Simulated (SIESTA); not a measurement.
HgS:

```
CELL_PARAMETERS angstrom
0.00000 2.92585 2.92585
2.92585 0.00000 2.92585
2.92585 2.92585 0.00000
ATOMIC_POSITIONS crystal
Hg 0.00000 0.00000 0.00000
S 0.75000 0.75000 0.75000
```

Measurements of this composition are mostly on another form, of space group No. 152.

```yaml
Program: SIESTA 5.4.2
Task: relaxation of cell and atoms
Functional: PBE
Potentials_or_basis: PseudoDojo 0.4 standard (PBE files)
Basis: DZP (energy shift 0.05 Ry)
Grid_cutoff: 800 Ry
Energy_shift: 0.05 Ry
k_mesh: 8 × 8 × 8
Occupations: fermi-dirac, width 0.05 eV
Spin: no spin polarisation
```

At the start: pressure -20.8 GPa; volume 25.05 Å³/atom.

Q: Where does the relaxation end?

A: Over 7 steps the energy falls by 515.4 meV/atom and the volume is 19.13 Å³/atom (-23.6 %); space group F-43m (No. 216, to 0.05 Å).

Step by step:
```tsv
step	energy change (eV)	largest force (eV/Å)	pressure (GPa)	volume (Å³)
1	0.0000	0.0000	-20.84	50.09
2	-0.2176	0.0000	-19.78	48.38
3	-0.5269	0.0000	-17.32	45.72
4	-0.7971	0.0000	-13.94	42.95
5	-0.9786	0.0000	-8.08	40.29
6	-1.0272	0.0001	2.24	37.75
7	-1.0309	0.0001	0.05	38.26
```

Final structure:
```cif
data_structure
_symmetry_space_group_name_H-M 'P 1'
_symmetry_Int_Tables_number 1
_cell_length_a 3.7824
_cell_length_b 3.7824
_cell_length_c 3.7824
_cell_angle_alpha 60.000
_cell_angle_beta 60.000
_cell_angle_gamma 60.000
_cell_volume 38.26
loop_
_atom_site_label
_atom_site_type_symbol
_atom_site_fract_x
_atom_site_fract_y
_atom_site_fract_z
_atom_site_occupancy
Hg1 Hg 0.00000 0.00000 0.00000 1
S1 S 0.75000 0.75000 0.75000 1
```

Caveat: semicore shells carry a single zeta, which can move pressures by several GPa and volumes by a few percent; the volume moved by over 15 %; the volume moved by -24 % from the deposited cell, more than functionals usually miss; the basis of atomic orbitals isn't converged, which shifts pressures, moduli and gaps.

Cost: the PBE cell relaxation behind this (2 atoms in its input) took 35 s of wall time on one thread of Arm Neoverse V1. The command was `siesta HgS.fdf > HgS.out 2>&1`. The host was shared with other jobs, which can slow a run.
